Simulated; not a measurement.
# MnSn2 (I4/mcm): electronic heat capacity from the density of states

All numbers below come from DFT PBE, scalar-relativistic, plane waves, PAW.

Plane waves to 420 eV, a k mesh through Γ of 8×8×8 on the computed 6-atom cell and Gaussian smearing (0.10 eV); collinear spin from starting moments 2.73 2.73 0 0 0 0 μB.

Relaxed cell: I4/mcm, a = 6.644 Å, b = 6.644 Å, c = 5.413 Å, α = 90.00°, β = 90.00°, γ = 90.00°, 6 atoms in the primitive cell. Whether it is the stable form of this composition wasn't checked.

The density of states at the Fermi level is 4.009 states/eV in the cell of 6 atoms (2 formula units; both spins, tetrahedra on a 12×12×12 mesh). The run ends with a moment of 4.52 μB a cell (largest on a site 2.48 μB), and the figure is for this state; a paramagnetic sample can have a quite different one. Another magnetic order, if the compound takes it, can change N(E_F) and the shape of the cell a good deal.

Task: What Sommerfeld coefficient does this give?

Result: Per formula unit N(E_F) = 2.004 states/eV. γ = (π²/3) k_B² N(E_F) N_A = 2.357 mJ/(mol K²) per state/eV, so γ = 4.7 mJ/(mol K²), a mole of formula units. This is the bare band result: a measured γ of the same phase and magnetic order is as a rule larger by a factor 1 + λ from phonons and spin fluctuations. N(E_F) at one energy is sensitive to the mesh where the density of states has sharp peaks.

Only parallel moments were tried here.

Only this magnetic start was tried.

Run time: a run of the calculation behind this (6 atoms in its input, 2 SCF iterations) took 3.5 min on one thread of Arm Neoverse V1. Launch command: `dft run input.yaml --threads 1 --pin off --max-ram 2560MiB --backend cpu --events-out ev --progress --plain --runs-dir out`. The host was shared, and the program was a development build.
